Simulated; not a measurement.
Runs of the program on Y. The structure is hexagonal, space group P6_3/mmc (No. 194). The conventional cell has a = 3.643 Å, b = 3.643 Å, c = 11.844 Å, α = 90.00°, β = 90.00°, γ = 120.00°. Y (site symmetry -6m2) has 12 Y at 3.63 to 3.64 Å as nearest neighbours. Y (site symmetry -3m) has 12 Y at 3.63 to 3.64 Å as nearest neighbours.

```csv
level,cutoff (eV),pressure (GPa)
LDA,118,(a)
PBEsol,117,-3.5
PBE,118,-1.7
r2SCAN,118,-0.9
```

Alike in all rows: task band structure; potentials or basis all-electron LAPW, scalar-relativistic; no spin polarisation; cell as given; k mesh 8 × 8 × 3; smearing fermi-dirac 0.05 eV; basis error allowed 0.002 eV/atom.

Question: Estimate the missing entries.

Answer: (a) -5.2.

Timing: 4 timed runs behind this (inputs of 4 atoms) took 12 to 15 s of wall time each, on 2 threads of AMD EPYC 7R13 (Zen 3). The hosts were shared with other jobs. The program was a development build.
